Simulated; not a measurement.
# Hf$_{3}$Si$_{2}$ (P4/mbm) under several functionals

Plane-wave DFT with scalar-relativistic PAW potentials. The same structure was relaxed (cell and atoms, symmetry kept) in separate runs at each level. Whether it is the stable form of this composition wasn't checked. No spin polarisation.

| level | cutoff (eV) | k mesh | V (Å³/atom) | a (Å) | c (Å) | B0 (GPa) |
| --- | --- | --- | --- | --- | --- | --- |
| LDA | 420 | 6×6×10 | 17.104 | 6.923 | 3.569 | – |
| r2SCAN | 500 | 6×6×10 | 17.939 | 6.999 | 3.662 | 147 |
| PBE | 420 | 6×6×10 | 18.132 | 7.034 | 3.665 | – |

Question: Where does PBEsol (420 eV, k mesh 6×6×10) fall?

Answer: V (Å³/atom) 17.556, a (Å) 6.976, c (Å) 3.607, B0 (GPa) 151. Its volume is between those of LDA and r2SCAN. The usual order of volumes, LDA < PBEsol < PBE, holds here (17.104, 17.556, 18.132 Å³/atom). As a rule LDA overbinds; PBEsol, built on the gradient expansion of slowly varying densities, lies between LDA and PBE; PBE's stronger gradient term for exchange weakens bonds. r2SCAN lies 1.1 % under PBE in volume. B0 goes from 150.5 to 147.4 GPa as the volume grows by 2.2 %; on one curve with B' = 3.9 the volume alone, B ∝ V^(−B'), would give 138.3 GPa, and the rest of the difference is the functional's own stiffness.

Spin–orbit coupling is left out, which can shift energies with elements as heavy as these.

Cost: 16 of the runs behind this (inputs of 10 atoms) needed 2.4 to 8.5 min of wall time each (median 2.7 min), on 2 to 4 threads of various Arm Neoverse and Intel Xeon processors. For example: r2SCAN fixed-volume relaxation (7 runs), 2.4 to 2.7 min each on 2 threads; r2SCAN cell relaxation, 8.5 min on 2 threads. The times give a sense of scale, and aren't a controlled comparison. The hosts were shared, and the program was a development build.
